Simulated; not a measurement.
## VAu4

Level of theory: DFT, PBE, scalar-relativistic, collinear spin; plane waves to 420 eV with PAW datasets, Γ-centred 8×8×4 mesh, 0.05 eV Gaussian smearing. The datasets are the program's generated set soft_2.

```cif
data_structure
_symmetry_space_group_name_H-M 'P 1'
_symmetry_Int_Tables_number 1
_cell_length_a 6.5265
_cell_length_b 6.5265
_cell_length_c 10.0795
_cell_angle_alpha 49.646
_cell_angle_beta 49.646
_cell_angle_gamma 90.000
_cell_volume 172.53
loop_
_atom_site_label
_atom_site_type_symbol
_atom_site_fract_x
_atom_site_fract_y
_atom_site_fract_z
_atom_site_occupancy
Au1 Au 0.39545 0.20480 0.00000 1
Au2 Au 0.60455 0.79520 0.50000 1
Au3 Au 0.79520 0.39545 0.50000 1
Au4 Au 0.20480 0.60455 0.00000 1
V1 V 0.00000 0.00000 0.00000 1
Au5 Au 0.39545 0.20480 0.50000 1
Au6 Au 0.60455 0.79520 0.00000 1
Au7 Au 0.79520 0.39545 0.00000 1
Au8 Au 0.20480 0.60455 0.50000 1
V2 V 0.00000 0.00000 0.50000 1
```

The chain of runs began from a structure of the Materials Project database, expanded in volume; all values here are this work's own. Such entries can be computed or ordered models and not known phases.

Magnetic state: antiferromagnetic, site spin moments V 2.21, -2.21 μB.

The geometry was relaxed with PBE and stays fixed; the gap of the first row includes a band path, the others are on their meshes. A negative pressure means that the level wants a smaller cell.

```
level  k-mesh  gap (eV)  P (GPa)  largest spin moment (μB)
  PBE   8×8×4     metal      0.0                      2.21
```

Question: Give the gap, the largest spin moment and the pressure for PBEsol (8×8×4).

Answer: Gap zero (metallic), pressure -7.8 GPa, largest spin moment 2.16 μB.

**Why the levels differ.**

To first order a pressure P at this geometry moves the equilibrium volume by ΔV/V ≈ P/B0, with B0 = 139 GPa from PBE's equation of state: PBEsol −7.76/139.3 = −5.6 %, about 16.3 Å³/atom (from 17.25). These are estimates, not relaxations.

No row holds spin–orbit coupling, which matters for elements this heavy.

The run wasn't fully tested for a lower electronic state.

Pressures are a third of the stress tensor's trace.

Time and hardware: 9 of the runs behind this (inputs of 10 atoms) took 31 s to 3 min of wall time each (median 2.5 min), on 4 threads of Arm Neoverse V2. Of these: PBEsol single point, 31 s; PBE fixed-volume relaxation (7 runs), 2 to 2.7 min each. Launch command: `dft run input.yaml --threads 4 --pin off --max-ram 7168MiB --backend cpu --events-out ev --progress --plain --runs-dir out`. The times give a sense of scale, and aren't a controlled comparison. The hosts were shared, so the times are rough. The program was a development build.
